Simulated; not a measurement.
Crystal: TiAl.

```
Ti Al
1.0
     3.17906    0.00000    0.00000
     0.00000    3.17906    0.00000
     0.00000    0.00000    3.17906
Ti Al
1 1
Direct
  0.00000 0.00000 0.00000
  0.50000 0.50000 0.50000
```

The cell comes from a database or a generator and needn't be the stable form of this composition.

A run of the program on this cell left the log below. Logs are shortened: lines on timing, memory, paths and dates and some standing lists are left out, and cuts for length are marked.

```text
Warning: RAYON_NUM_THREADS=2 ignored (pool sized by the plan → 2); use --threads N
Engine: dft, x86_64-unknown-linux-gnu
Pseudopotentials: kind: paw
Pseudopotential: Ti, paw, valence charge 12, recommended cutoff 420 eV (normal), Ti.paw
Pseudopotential: Al, paw, valence charge 3, recommended cutoff 420 eV (normal), Al.paw
Functional definition: PBEsol
  exchange = pbesol_x
  correlation = pbesol_c
Crystal: 2 atoms, lattice volume = 32.129 Å³
Basis set: ecut = 420 eV, 619 PW (Γ), exchange–correlation on 48×48×48 points (8 copies of the dense FFT grid, shifted against one another)
Bands: 12, of which v1, the nominal top of the filled ones, is band 8 counted from 1 (7 counted from 0)
Symmetry: 48 space group operations
Space group: Pm-3m (ITA 221), of the structure as read, at distance tolerance 3.2e-5 Å
k-points: 35 of 512
Non-local potential: Ti, projectors of the file, l = 0: 3, l = 1: 2, l = 2: 3, l = 3: 1
Non-local potential: Al, projectors of the file, l = 0: 2, l = 1: 2, l = 2: 1
PAW form: soft (Blöchl's): semilocal exchange-correlation on the pseudo side does not see the compensation charge
PAW frozen core: Ti, regenerated for the run's functional, and the local potential with it (the file was generated under x = pbe(κ = 0.804, μ = 0.2195149727645171), c = pbe(β = 0.06672455060314922))
PAW frozen core: Al, regenerated for the run's functional, and the local potential with it (the file was generated under x = pbe(κ = 0.804, μ = 0.2195149727645171), c = pbe(β = 0.06672455060314922))
PAW one-centre angular grid: Ti, 590 points (default); XC on 64 Gauss nodes
PAW one-centre angular grid: Al, 110 points (default); XC on 64 Gauss nodes
Initial density: superposition of atomic densities (neutral atoms: chi_scale 0, normalization atom), corrected by the library's trained network
Initial wavefunctions: pseudopotential atomic-orbital guess
Functional: x = pbesol(κ = 0.804, μ = 0.12345679012345678), c = pbesol(β = 0.046)
SCF iter   1: F=—  HF=-2998.988910 eV  |F-HF|=—  |Δ(HF+E_count)|=         —  Δρ=4.97e-3  dr2=1.18e-2  ethr=1.77e-3  ⟨swp⟩=5.0  Hψ=2147  notcnv=0
preconditioner: auto → none  [metal: Δε(μ)=0.040 eV  Ē_g=5.305 eV  σ=0.050 eV  W_gap=0.19  n_scr=6 (ndim 8)  ℏωp=17.3 eV  f_vac=0.000  D(μ)=2.95/eV (n_scr^D=32)  sad-step TF]
SCF iter   2: F=—  HF=-2998.987252 eV  |F-HF|=—  |Δ(HF+E_count)|=   1.66e-3  Δρ=3.52e-3  dr2=7.18e-3  ethr=7.88e-5  ⟨swp⟩=1.0  Hψ=700  notcnv=0
SCF iter   3: F=—  HF=-2998.985338 eV  |F-HF|=—  |Δ(HF+E_count)|=   1.91e-3  Δρ=5.23e-4  dr2=3.84e-5  ethr=4.79e-5  ⟨swp⟩=2.1  Hψ=636  notcnv=0
SCF iter   4: F=—  HF=-2998.985338 eV  |F-HF|=—  |Δ(HF+E_count)|=   2.62e-7  Δρ=9.82e-5  dr2=1.83e-6  ethr=2.56e-7  ⟨swp⟩=2.9  Hψ=710  notcnv=0
iter 5 did not close the SCF: its close was put off for the readings that it lacked (scf_convergence_deferred on its scf_iter line)
[... 76 lines left out ...]
Free energy (F): -2998.573418 eV
Harris-Foulkes:  -2998.573418 eV  (|F-HF|=9.09e-13)
Internal energy: -2998.557096 eV  (E = F + TS)
E sigma→0 (E₀):  -2998.565257 eV
Entropy (-TS):   -0.016322 eV (-8.161 meV/atom)
Fermi energy:    14.224187 eV
--- Per-component energies (eV) ---
  E_band       = -118.654530
  E_kinetic    = 305.747489
  E_local      = -919.277009  (includes V_loc(G=0)·N_el)
  E_nonlocal   = 22.015795
  E_hartree    = 402.713624
  E_xc         = -140.026230
  E_vxc        = -155.758962  (∫ρ·V_xc dr)
  E_paw        = -1479.279623  (= ΣΔE_a)
  E_vpaw       = -176.809208  (= ΣTr[D̂ρ^β])
  E_aug_tail   = 0.000117  (compensation charges beyond the density's cutoff)
  E_ewald      = -1190.609782
  E_core_change = 0.158523  (= ΣΔE_core)
  E_smearing   = -0.016322  (= −TS)
  E_closure    = 0.000000  (closes the sum)
  Σ components = -2998.573418   (vs F -2998.573418, Δ=0.00e0)
--- Forces (eV/Å), atoms counted from 1 ---
  atom   1  Ti    -0.00000000    -0.00000000     0.00000000
  atom   2  Al    -0.00000000     0.00000000     0.00000000
  max |Σ_I F_I| component: 1.56e-31 eV/Å
--- Stress (GPa, compression-positive) ---
       29.985323       0.000000       0.000000
        0.000000      29.985323      -0.000000
        0.000000      -0.000000      29.985323
  P = ⅓ Tr σ = 29.9853 GPa (299.853 kbar)
--- Band table (eV; the first three rows and the last of 35) ---
  k-point 0: bands = ["-41.9856", "-18.2763", "-18.2763", "-18.2763", "4.1130", "12.2461", "12.2461", "16.5139", "16.5139", "16.5139", "19.7325", "19.7325"]
  k-point 1: bands = ["-41.9802", "-18.3303", "-18.2716", "-18.2716", "4.4094", "12.1498", "12.3878", "16.0325", "16.0325", "16.5547", "18.8230", "20.3969"]
  k-point 2: bands = ["-41.9671", "-18.4590", "-18.2603", "-18.2603", "5.2627", "11.5082", "12.7657", "15.2223", "15.2223", "16.6555", "17.9009", "21.7830"]
  k-point 34: bands = ["-41.8788", "-18.5314", "-18.5314", "-18.5314", "10.4650", "10.4650", "10.4650", "16.1560", "17.8094", "17.8094", "17.8094", "17.9066"]
--- Relaxed structure (5 steps of the walk, 5 accepted, 1 SCFs on fresh bases) ---
  F+E_penalty+E_count = -2998.57341777 eV   max|allowed force component| = 5.752e-32 eV/Å   (the final SCF, on the basis selected at the relaxed cell)
  cell:  # Å, volume = 26.3114 Å³
    - [2.974277028362302, 2.52377069795744e-33, 3.8117363482664044e-34]
    - [2.7805613572090714e-33, 2.974277028362302, 1.2839532962581572e-34]
    - [5.095689644524561e-34, 1.2839532962581572e-34, 2.9742770283623017]
  atoms:
    - { symbol: Ti, position: [2.1708430429168854e-34, -1.1990121457971292e-35, -1.0096944385660269e-35] }
    - { symbol: Al, position: [0.5, 0.5, 0.5] }
```

Q: What input gives this log?

A: Relaxation of cell and atoms with PBEsol, no spin polarisation. The files as run (others can give the same):

input.yaml
```yaml
crystal:
  lattice:
    - [3.179064, 0.0, 0.0]
    - [0.0, 3.179064, 0.0]
    - [0.0, 0.0, 3.179064]
  atoms:
    - { symbol: Ti, position: [0.0, 0.0, 0.0] }
    - { symbol: Al, position: [0.5, 0.5, 0.5] }
hamiltonian:
  xc: pbesol
  pseudopotentials: { kind: paw }
kpoints:
  mp_grid: { grid: [8, 8, 8] }
scf:
  occupations: { method: fermi_dirac, width: 0.05 }
output:
  forces: true
  stress: true
  eigenvalues: true
relax:
  f_tol: 0.01
  max_steps: 40
  cell: { stress_tol: 0.05, p_target: 30.0 }
```

Potentials or basis: built-in PAW.
Run with:
```console
$ dft run input.yaml --threads 2 --pin off --max-ram 5632MiB --backend cpu --events-out ev --progress --plain --runs-dir out
```

Caveat: the volume moved by over 15 %; the plane-wave basis is chosen anew once the cell has moved, so the energies of steps on either side of that aren't comparable; the PAW data sets come from PBE, with cores solved anew for the run's functional, which leaves a small shift of forces and pressure.

Run time: the PBEsol cell relaxation behind this (2 atoms in its input) took 1.9 s (wall time) on 2 threads of Intel Xeon 6975P-C (Granite Rapids), with a peak memory of 0.34 GiB. The host was shared, so the time is rough. The program was a development build.
